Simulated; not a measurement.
TePt:

```
CELL_PARAMETERS angstrom
1.98157 1.14406 6.66103
-1.98157 1.14406 6.66103
0.00000 -2.28812 6.66103
ATOMIC_POSITIONS crystal
Pt 0.12967 0.12967 0.12967
Pt 0.87033 0.87033 0.87033
Te 0.40200 0.40200 0.40200
Te 0.59800 0.59800 0.59800
```

| Item | Value |
| --- | --- |
| Program | unnamed code |
| Task | relaxation of cell and atoms |
| Functional | PBE |
| Potentials or basis | built-in PAW |
| Cutoff | 420 eV (not typed: the program's choice for these potentials) |
| k mesh | 8 × 8 × 8 |
| Occupations | fermi-dirac, width 0.05 eV |
| Spin | no spin polarisation |
| Hubbard terms | Pt d U = 1 eV |

At the start: volume 22.65 Å³/atom.

Q: How do energy, volume and symmetry change on relaxing?

A: It ends after 5 steps and the volume is 23.83 Å³/atom (+5.2 %); space group R-3m (No. 166, to 0.05 Å).

The path:
```csv
step,energy change (eV),largest force (eV/Å),volume (Å³)
1,0.0000,0.3892,90.60
2,-0.0557,0.0382,95.48
3,-0.0560,0.0153,95.33
4,-0.0561,0.0075,95.32
5,-0.0573,0.0076,95.32
```

Final structure:
```
Pt Te
1.0
     2.01008    1.16052    6.81015
    -2.01008    1.16052    6.81015
     0.00000   -2.32105    6.81015
Pt Te
2 2
Direct
  0.13050 0.13050 0.13050
  0.86950 0.86950 0.86950
  0.40349 0.40349 0.40349
  0.59651 0.59651 0.59651
```

Caveat: the plane-wave basis is chosen anew once the cell has moved, so the energies of steps on either side of that aren't comparable; U without spin polarisation on a metal has little footing; the U is typed as a test and isn't derived for this compound.

The PBE+U cell relaxation behind this (4 atoms in its input) took 81 s of wall time on 2 threads of Arm Neoverse N1, with a peak memory of 0.64 GiB. Launch command: `dft run input.yaml --threads 2 --pin off --max-ram 5632MiB --backend cpu --events-out ev --progress --plain --runs-dir out`. The host was shared, and the program was a development build.
